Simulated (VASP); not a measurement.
# Settings for As: excitons by G0W0 and the Bethe-Salpeter equation

As, sheet, 4 atoms in the cell. PBE, G0W0 and BSE; PAW potentials As_GW (PBE set). VASP 6.6.1.

Wanted: first bright excitation within 0.08 eV; binding of the first excitation within 0.15 eV.

GW step before the BSE: G0W0.

POSCAR of the starting run:
```
As
1.0
    4.4700000000      0.0000000000      0.0000000000
    0.0000000000     -3.6500000000      0.0000000000
    0.0000000000      0.0000000000    -14.4200000011
As
4
Direct
    0.0000000000      0.0000000000      0.4160887656
    0.1200000000      0.0000000000      0.5839112344
    0.5000000000      0.5000000000      0.5839112344
    0.6200000000      0.5000000000      0.4160887656
```

The series start from Conduction bands in the pairs: 4; Valence bands in the pairs: 4; k mesh: 4 × 4 × 1; Vacuum (Å): 12. Each series keeps the choices made before it, and each single choice may use up half of a tolerance. Times cover all steps of a run.

## Conduction bands in the pairs

| Conduction bands in the pairs | First bright excitation (eV) | Binding of the first excitation (eV) | Time (s) |
|---|---|---|---|
| 1 | 0.653 | 0.50 | 105 |
| 2 | 0.650 | 0.50 | 105 |
| 4 | 0.645 | 0.51 | 105 |
| 6 (reference) | 0.643 | 0.51 | 105 |

Chosen: 1, the loosest value from which every tighter one stays within half of the tolerance.

The looser choice saves no time here (105 s against 105 s for 6).

## Valence bands in the pairs

| Valence bands in the pairs | First bright excitation (eV) | Binding of the first excitation (eV) | Time (s) |
|---|---|---|---|
| 1 | 0.654 | 0.50 | 105 |
| 2 | 0.653 | 0.50 | 105 |
| 3 | 0.653 | 0.50 | 105 |
| 4 (reference) | 0.653 | 0.50 | 105 |

Chosen: 1.

The looser choice saves no time here (105 s against 105 s for 4).

## k mesh

| k mesh | First bright excitation (eV) | Binding of the first excitation (eV) | Time (s) |
|---|---|---|---|
| 2 × 2 × 1 | 0.924 | -0.41 | 39 |
| 4 × 4 × 1 | 0.654 | 0.50 | 105 |
| 4 × 6 × 1 | 0.693 | 0.44 | 140 |
| 6 × 8 × 1 | 0.706 | 0.39 | 377 |
| 8 × 8 × 1 (reference) | 0.756 | 0.26 | 511 |

Chosen: 8 × 8 × 1; the next looser run is off by more than half of the tolerance, so convergence isn't shown beyond this value.

## Vacuum (Å)

| Vacuum (Å) | First bright excitation (eV) | Binding of the first excitation (eV) | Time (s) |
|---|---|---|---|
| 8 | 0.847 | 0.21 | 308 |
| 12 | 0.756 | 0.26 | 511 |
| 16 | 0.734 | 0.31 | 806 |
| 20 (reference) | 0.719 | 0.36 | 1086 |

Chosen: 16.

## All choices together

| Input | First bright excitation (eV) | Binding of the first excitation (eV) | Time (s) |
|---|---|---|---|
| chosen settings | 0.734 | 0.31 | 806 |
| reference settings throughout | 0.715 | 0.36 | 1103 |

The chosen settings stay within the tolerance of the reference run, but the reference itself isn't shown to be converged in: k mesh.

## The input

INCAR.step1:
```
SYSTEM = As
EDIFF    = 1E-8           ! SCF threshold, eV
ENCUT    = 210            ! plane-wave cutoff, eV
ISMEAR   = 0              ! smearing method
KPAR     = 4            
LASPH    = .True.         ! aspherical terms in the spheres
LCHARG   = .False.        ! write CHGCAR
LWAVE    = .True.         ! write WAVECAR
PREC     = Accurate       ! precision mode
SIGMA    = 0.02           ! smearing width, eV
```

INCAR.step2, as INCAR.step1 but for:
```
- EDIFF = 1E-8
+ ALGO = Exact
+ EDIFF = 1E-7
+ ISTART = 1
+ LOPTICS = .True.
+ NBANDS = 170
+ NEDOS = 2000
+ NELM = 1
```

INCAR.step3, as INCAR.step2 but for:
```
- ALGO = Exact
- EDIFF = 1E-7
- LOPTICS = .True.
- NEDOS = 2000
- NELM = 1
+ ALGO = EVGW0
+ ENCUTGW = 80
+ NBANDSGW = 34
+ NELMGW = 1
+ NOMEGA = 96
+ OMEGAMAX = 20
+ PRECFOCK = Fast
```

INCAR.step4, as INCAR.step3 but for:
```
- ALGO = EVGW0
- LWAVE = .True.
- NBANDSGW = 34
- NELMGW = 1
- NOMEGA = 96
- OMEGAMAX = 20
+ ALGO = BSE
+ ANTIRES = 0
+ CSHIFT = 0.15
+ IBSE = 2
+ LWAVE = .False.
+ NBANDSO = 1
+ NBANDSV = 1
+ NBSEEIG = 4
+ NOMEGA = 1000
+ OMEGAMAX = 25
```

KPOINTS:
```
Automatic mesh
0
Gamma
  8 8 1
  0 0 0
```

POSCAR:
```
As
1.0
    4.4700000000      0.0000000000      0.0000000000
    0.0000000000     -3.6500000000      0.0000000000
    0.0000000000      0.0000000000    -18.4200000011
As
4
Direct
    0.0000000000      0.0000000000      0.4343105320
    0.1200000000      0.0000000000      0.5656894680
    0.5000000000      0.5000000000      0.5656894680
    0.6200000000      0.5000000000      0.4343105320
```

Commands (each step's output is kept before the next begins):
```
cat potpaw_PBE.64/As_GW/POTCAR > POTCAR
cp INCAR.step1 INCAR
mpirun -np 4 vasp_std > vasp.out
cp INCAR.step2 INCAR
mpirun -np 4 vasp_std > vasp.out
cp INCAR.step3 INCAR
mpirun -np 4 vasp_std > vasp.out
cp INCAR.step4 INCAR
mpirun -np 4 vasp_std > vasp.out
```

Limits: The Coulomb interaction isn't cut off between the sheet's copies, so the quasiparticle gap and the binding go on moving with the vacuum; bands, mesh and cutoff of the G0W0 step are small, so absolute energies aren't converged; the pairs hold 1 valence and 1 conduction bands, and what lies beyond is missing from ε.

The chosen input took VASP 6.6.1 806 s on 4 cores (Intel Xeon Platinum 8488C (Sapphire Rapids)), a shared host.
